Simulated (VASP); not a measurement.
# IrO2 (P4_2/mnm) in VASP: notebook

IrO2 is run at these levels: LDA; tasks: single point, relaxation of cell and atoms.

Everything below comes from runs of VASP 6.6.1. Logs are shortened: lines on timing, memory, paths and dates and some standing lists are left out, and cuts for length are marked.

### 1 The cell of the first run

It takes space group P4_2/mnm (No. 136, tetragonal). Conventional cell: a = 4.433 Å, b = 4.433 Å, c = 3.136 Å, α = 90.00°, β = 90.00°, γ = 90.00°. Within 2.6 Å of O (site symmetry m2m) lie 3 Ir at 1.94 to 1.97 Å and 1 O at 2.39 Å. Ir (site symmetry mmm) has 6 O at 1.94 to 1.97 Å within 2.6 Å.

### 2 Single point, LDA

The input, INCAR:

```
PREC = Accurate ; ENCUT = 600
EDIFF = 1E-6 ; ISMEAR = 1
SIGMA = 0.2 ; LREAL = F
LASPH = T ; NELM = 120
ALGO = Normal ; ISIF = 2
LWAVE = F ; LCHARG = F
NBANDS = 30 ; GGA_COMPAT = F
```

The input, KPOINTS:

```
regular mesh
0
Gamma
  8 8 12
```

The input, POSCAR:

```
IrO2
1.0
    4.4329418688      0.0000000000      0.0000000000
    0.0000000000      4.4329418688      0.0000000000
    0.0000000000      0.0000000000      3.1356128440
O Ir
4 2
Direct
    0.3090084827      0.3090084827      0.0000000000
    0.1909915173      0.8090084827      0.5000000000
    0.6909915173      0.6909915173      0.0000000000
    0.8090084827      0.1909915173      0.5000000000
    0.0000000000      0.0000000000      0.0000000000
    0.5000000000      0.5000000000      0.5000000000
```

Potentials or basis: VASP PAW LDA potentials, release 64 (O, Ir).

Started as:

```bash
$ cat potpaw_LDA.64/O/POTCAR potpaw_LDA.64/Ir/POTCAR > POTCAR
$ mpirun -np 1 vasp_std > vasp.out
```

OUTCAR:

```text
PREC = Accurate
   ENCUT = 600
   EDIFF = 1E-6
   ISMEAR = 1
   LREAL = F
   LASPH = T
   NELM = 120
   ISIF = 2

 ion  position               nearest neighbor table
   1  0.309  0.309  0.000-   5 1.94   6 1.97   6 1.97
   2  0.191  0.809  0.500-   6 1.94   5 1.97   5 1.97
   3  0.691  0.691  0.000-   5 1.94   6 1.97   6 1.97
   4  0.809  0.191  0.500-   6 1.94   5 1.97   5 1.97
   5  0.000  0.000  0.000-   1 1.94   3 1.94   2 1.97   4 1.97   2 1.97   4 1.97
   6  0.500  0.500  0.500-   2 1.94   4 1.94   3 1.97   1 1.97   1 1.97   3 1.97

  LATTYP: Found a simple tetragonal cell.
 ALAT       =     4.4329418688
 C/A-ratio  =     0.7073435513

  Lattice vectors:

 A1 = (   4.4329418688,   0.0000000000,   0.0000000000)
 A2 = (   0.0000000000,   4.4329418688,   0.0000000000)
 A3 = (   0.0000000000,   0.0000000000,   3.1356128440)

Analysis of symmetry for initial positions (statically):
=====================================================================
 Subroutine PRICEL returns:
 Original cell was already a primitive cell.

 Routine SETGRP: Setting up the symmetry group for a
 simple tetragonal supercell.

 Subroutine GETGRP returns: Found 16 space group operations
 (whereof  8 operations were pure point group operations)
 out of a pool of 16 trial point group operations.

The static configuration has the point symmetry D_2h.
 The point group associated with its full space group is D_4h.

Analysis of symmetry for dynamics (positions and initial velocities):
=====================================================================
 Subroutine PRICEL returns:
 Original cell was already a primitive cell.

 Routine SETGRP: Setting up the symmetry group for a
 simple tetragonal supercell.

 Subroutine GETGRP returns: Found 16 space group operations
 (whereof  8 operations were pure point group operations)
 out of a pool of 16 trial point group operations.

The dynamic configuration has the point symmetry D_2h.
 The point group associated with its full space group is D_4h.

 Subroutine INISYM returns: Found 16 space group operations
 (whereof  8 operations are pure point group operations),
 and found     1 'primitive' translations

----------------------------------------------------------------------------------------

                                     Primitive cell

  volume of cell :      61.6178

  direct lattice vectors                    reciprocal lattice vectors
     4.432941869  0.000000000  0.000000000     0.225583829  0.000000000  0.000000000
     0.000000000  4.432941869  0.000000000     0.000000000  0.225583829  0.000000000
[... 100 lines left out ...]
   ISYM   =      2    0-nonsym 1-usesym 2-fastsym
   POTIM  = 0.5000    time-step for ionic-motion
   TEBEG  =    0.0;   TEEND  =   0.0 temperature during run
   PSTRESS=    0.0 pullay stress
   NELECT =      42.0000    total number of electrons
   NUPDOWN=      -1.0000    fix difference up-down
   EMIN   =  10.00;   EMAX   =-10.00  energy-range for DOS
   EFERMI =   0.00;   METHOD = LEGACY
   ISMEAR =     1;   SIGMA  =   0.20  broadening in eV -4-tet -1-fermi 0-gaus
   EFERMI_NEDOS =   21; number of points for ismear=-14 and -15
   IALGO  =     38    algorithm
   IMIX   =      4    mixing-type and parameters
     AMIX     =   0.40;   BMIX     =  1.00
     AMIX_MAG =   1.60;   BMIX_MAG =  1.00
  volume/ion in A,a.u.               =      10.27        69.30
  Fermi-wavevector in a.u.,A,eV,Ry     =   1.440752  2.722626 28.242497  2.075765
  Thomas-Fermi vector in A             =   2.559461
   LORBIT       =      0    0 simple, 1 ext, 2 COOP (PROOUT), +10 PAW based schemes
   GGA     = CA    functional components
   LHFCALC =     F    Hartree Fock is set to
   AEXX    =    0.0000 exact exchange contribution
   IVDW    =     0    specifies the selected vdW correction
   LEPSILON=     F    determine dielectric tensor
   LRPA    =     F    only Hartree local field effects (RPA)
 non-spin polarized calculation
 Methfessel and Paxton  Order N= 1 SIGMA  =   0.20
  energy-cutoff  :      600.00
  volume of cell :       61.62
 maximum number of plane-waves:      2086
 NGX is ok and might be reduce to    36
   NGX = 17   NGY = 17   NGZ = 13

 number of electron      41.9999993 magnetization

 Free energy of the ion-electron system (eV)
  ---------------------------------------------------
  ext. energy  EPLUGINS =         0.00000000
  ---------------------------------------------------
  free energy    TOTEN  =       -48.81237298 eV

  energy without entropy =      -48.81625821  energy(sigma->0) =      -48.81366806

 E-fermi :   6.5769     XC(G=0): -12.7067

 val. band max:        6.5668825995   @ k =   0.3750   0.3750   0.1667
 cond. band min:       6.5930973127   @ k =   0.2500   0.0000   0.3333
 fundamental gap:      0.0262147132
 Fermi energy:         6.5769201880

 k-point     1 :       0.0000    0.0000    0.0000
  band No.  band energies     occupation
      1     -14.8512      2.00000
      2     -13.5374      2.00000
      3     -12.2625      2.00000
      4     -12.2625      2.00000
      5      -3.7778      2.00000
      6      -3.5833      2.00000
[... 781 lines left out ...]
     29      16.6707      0.00000
     30      16.6707      0.00000

 [... further k-points ...]

------------------------ aborting loop because EDIFF is reached ----------------------------------------

  FORCE on cell =-STRESS in cart. coord.  units (eV):
  Direction    XX          YY          ZZ          XY          YZ          ZX
  --------------------------------------------------------------------------------------
  -------------------------------------------------------------------------------------
  Total        1.3238414      1.3238414      1.8443872      0.0000000      0.0000000      0.0000000
  in kB       34.4223117     34.4223117     47.9574599      0.0000000      0.0000000      0.0000000
  external PRESSURE =      38.9340278 kB  Pullay stress =       0.0000000 kB

 VOLUME and BASIS-vectors are now :
 -----------------------------------------------------------------------------
  energy-cutoff  :      600.00
  volume of cell :       61.62
      direct lattice vectors                 reciprocal lattice vectors
     4.432941869  0.000000000  0.000000000     0.225583829  0.000000000  0.000000000
     0.000000000  4.432941869  0.000000000     0.000000000  0.225583829  0.000000000
     0.000000000  0.000000000  3.135612844     0.000000000  0.000000000  0.318916923

 POSITION                                       TOTAL-FORCE (eV/Angst)
 -----------------------------------------------------------------------------------
      1.36982      1.36982      0.00000        -0.009335     -0.009335     -0.000000
      0.84665      3.58629      1.56781         0.009335     -0.009335      0.000000
      3.06313      3.06313      0.00000         0.009335      0.009335      0.000000
      3.58629      0.84665      1.56781        -0.009335      0.009335      0.000000
      0.00000      0.00000      0.00000         0.000000      0.000000      0.000000
      2.21647      2.21647      1.56781         0.000000      0.000000      0.000000
 -----------------------------------------------------------------------------------
    total drift:                                0.000000      0.000000      0.000000

  FREE ENERGIE OF THE ION-ELECTRON SYSTEM (eV)
  ---------------------------------------------------
  free  energy   TOTEN  =       -48.8123729819 eV

  energy  without entropy=      -48.8162582070  energy(sigma->0) =      -48.81366806
```

OSZICAR:

```text
N       E                     dE             d eps       ncg     rms          rms(c)
DAV:   1     0.485213374582E+03    0.48521E+03   -0.22728E+04  6300   0.157E+03
DAV:   2    -0.826414801596E+01   -0.49348E+03   -0.46687E+03  6360   0.430E+02
DAV:   3    -0.549884696200E+02   -0.46724E+02   -0.44727E+02  7794   0.146E+02
DAV:   4    -0.565057472107E+02   -0.15173E+01   -0.15093E+01  7560   0.276E+01
DAV:   5    -0.565416424991E+02   -0.35895E-01   -0.35868E-01  7782   0.396E+00    0.532E+01
DAV:   6    -0.495321255513E+02    0.70095E+01   -0.26371E+01  9660   0.527E+01    0.225E+01
DAV:   7    -0.489696786363E+02    0.56245E+00   -0.36328E+00  9646   0.247E+01    0.158E+01
DAV:   8    -0.488176778384E+02    0.15200E+00   -0.41920E-01  9858   0.754E+00    0.684E-01
DAV:   9    -0.488135441709E+02    0.41337E-02   -0.30068E-02  6998   0.113E+00    0.332E-01
DAV:  10    -0.488124681311E+02    0.10760E-02   -0.70039E-03  7932   0.839E-01    0.242E-01
DAV:  11    -0.488123811072E+02    0.87024E-04   -0.46663E-04  9644   0.240E-01    0.811E-02
DAV:  12    -0.488123729544E+02    0.81528E-05   -0.30387E-05  7752   0.442E-02    0.613E-03
DAV:  13    -0.488123729819E+02   -0.27488E-07   -0.33478E-06  6460   0.139E-02
   1 F= -.48812373E+02 E0= -.48813668E+02  d E =0.388523E-02
```

Wall time 3.5 min (1 thread of Intel Xeon 6975P-C (Granite Rapids), shared host); peak memory 0.29 GiB.

What came out:

- Free energy: -48.8124 eV
- Pressure: 3.9 GPa
- Largest force: 0.013 eV/Å
- Band gap on the k mesh: zero (bands 21 and 22 overlap by 1.46 eV)

Forces on the atoms (eV/Å):
```
O   -0.009 -0.009  0.000
O    0.009 -0.009  0.000
O    0.009  0.009  0.000
O   -0.009  0.009  0.000
Ir   0.000  0.000  0.000
Ir   0.000  0.000  0.000
```

Stress tensor (GPa, compression positive):
```
3.44 0.00 0.00
0.00 3.44 0.00
0.00 0.00 4.80
```

Levels at points of the mesh, in eV from the Fermi level:
```csv
k point,band 17,band 18,band 19,band 20,band 21,band 22,band 23,band 24,band 25,band 26
"(0.00, 0.00, 0.00)",-2.60,-2.60,-2.49,-2.45,-2.29,0.89,1.34,4.32,4.32,4.38
"(0.50, 0.00, 0.00)",-1.69,-1.69,-1.37,-1.37,-0.32,-0.32,3.66,3.66,3.81,3.81
"(0.50, 0.50, 0.00)",-2.62,-2.62,-2.55,-2.55,0.21,0.21,2.74,2.74,4.30,4.30
"(0.00, 0.00, 0.50)",-2.05,-2.05,-0.71,-0.71,0.29,0.29,2.35,2.35,2.90,2.90
"(0.50, 0.00, 0.50)",-2.96,-2.96,-1.89,-1.89,0.58,0.58,1.25,1.25,4.71,4.71
"(0.50, 0.50, 0.50)",-1.94,-1.94,-1.32,-1.32,-0.53,-0.53,2.31,2.31,3.35,3.35
```

Caveat: the cell stands under pressure; spin-orbit coupling is left out, which moves the levels of the heavy elements.

### 3 Relaxation of cell and atoms, LDA

The input, INCAR:

```
PREC = Accurate
ENCUT = 600
EDIFF = 1E-7
ISMEAR = 1
SIGMA = 0.2
LREAL = F
LASPH = T
NELM = 120
ALGO = Normal
ISIF = 3
LWAVE = F
LCHARG = F
IBRION = 2
NSW = 80
EDIFFG = -0.001
GGA_COMPAT = F
NELMIN = 4
```

KPOINTS is that of step 2.

The input, POSCAR:

```
IrO2
1.0
    4.4329819702      0.0000000000      0.0000000000
    0.0000000000      4.4329819702      0.0000000000
    0.0000000000      0.0000000000      3.1358627228
O Ir
4 2
Direct
    0.3090124438      0.3090124438      0.0000000000
    0.1909875562      0.8090124438      0.5000000000
    0.6909875562      0.6909875562      0.0000000000
    0.8090124438      0.1909875562      0.5000000000
    0.0000000000      0.0000000000      0.0000000000
    0.5000000000      0.5000000000      0.5000000000
```

Potentials or basis: VASP PAW LDA potentials, release 64 (O, Ir).

Started as:

```bash
$ cat potpaw_LDA.64/O/POTCAR potpaw_LDA.64/Ir/POTCAR > POTCAR
$ mpirun -np 1 vasp_std > vasp.out
```

It took 11 min on 1 thread of Intel Xeon 6975P-C (Granite Rapids), shared host; peak memory 0.29 GiB.

It converged, with:

| Quantity | Value |
| --- | --- |
| Free energy | -48.8210 eV |
| Relaxed volume | 10.39 Å³/atom |
| Relaxed cell | a = 4.450 Å, b = 4.450 Å, c = 3.148 Å, α = 90.00°, β = 90.00°, γ = 90.00° |
| Space group after relaxing (to 0.1 Å) | P4_2/mnm (No. 136) |
| Energy gained by relaxing | 1.4 meV/atom |
| Ionic steps | 9 |
| Pressure after relaxing | 0.0 GPa |
| Band gap on the k mesh | zero (bands 21 and 22 overlap by 1.43 eV) |

The path:
| step | energy change (eV) | largest force (eV/Å) | pressure (GPa) | volume (Å³) |
| --- | --- | --- | --- | --- |
| 1 | 0.0000 | 0.0126 | 3.86 | 61.62 |
| 2 | 0.0320 | 0.1213 | -7.77 | 63.86 |
| 3 | -0.0084 | 0.0337 | 0.02 | 62.31 |
| 4 | -0.0084 | 0.0328 | 0.09 | 62.30 |
| 5 | -0.0084 | 0.0428 | -0.01 | 62.34 |
| 6 | -0.0085 | 0.0051 | 0.04 | 62.32 |
| 7 | -0.0085 | 0.0010 | -0.05 | 62.34 |
| 8 | -0.0085 | 0.0022 | -0.03 | 62.33 |
| 9 | -0.0085 | 0.0002 | 0.00 | 62.33 |

Final structure:
```xyz
6
Lattice="4.4496 0.0000 0.0000 0.0000 4.4496 0.0000 0.0000 0.0000 3.1482" Properties=species:S:1:pos:R:3 pbc="T T T"
O     1.3751    1.3751    0.0000
O     0.8497    3.5999    1.5741
O     3.0745    3.0745    0.0000
O     3.5999    0.8497    1.5741
Ir    4.4496    4.4496    3.1482
Ir    2.2248    2.2248    1.5741
```

Levels at points of the mesh, in eV from the Fermi level:
```csv
k point,band 17,band 18,band 19,band 20,band 21,band 22,band 23,band 24,band 25
"(0.00, 0.00, 0.00)",-2.56,-2.56,-2.45,-2.40,-2.26,0.84,1.31,4.25,4.31
"(0.50, 0.00, 0.00)",-1.67,-1.67,-1.36,-1.36,-0.32,-0.32,3.61,3.61,3.73
"(0.50, 0.50, 0.00)",-2.58,-2.58,-2.52,-2.52,0.21,0.21,2.66,2.66,4.23
"(0.00, 0.00, 0.50)",-2.03,-2.03,-0.70,-0.70,0.29,0.29,2.29,2.29,2.84
"(0.50, 0.00, 0.50)",-2.91,-2.91,-1.87,-1.87,0.57,0.57,1.19,1.19,4.63
"(0.50, 0.50, 0.50)",-1.92,-1.92,-1.29,-1.29,-0.52,-0.52,2.24,2.24,3.29
```

Caveat: spin-orbit coupling is left out, which moves the levels of the heavy elements.
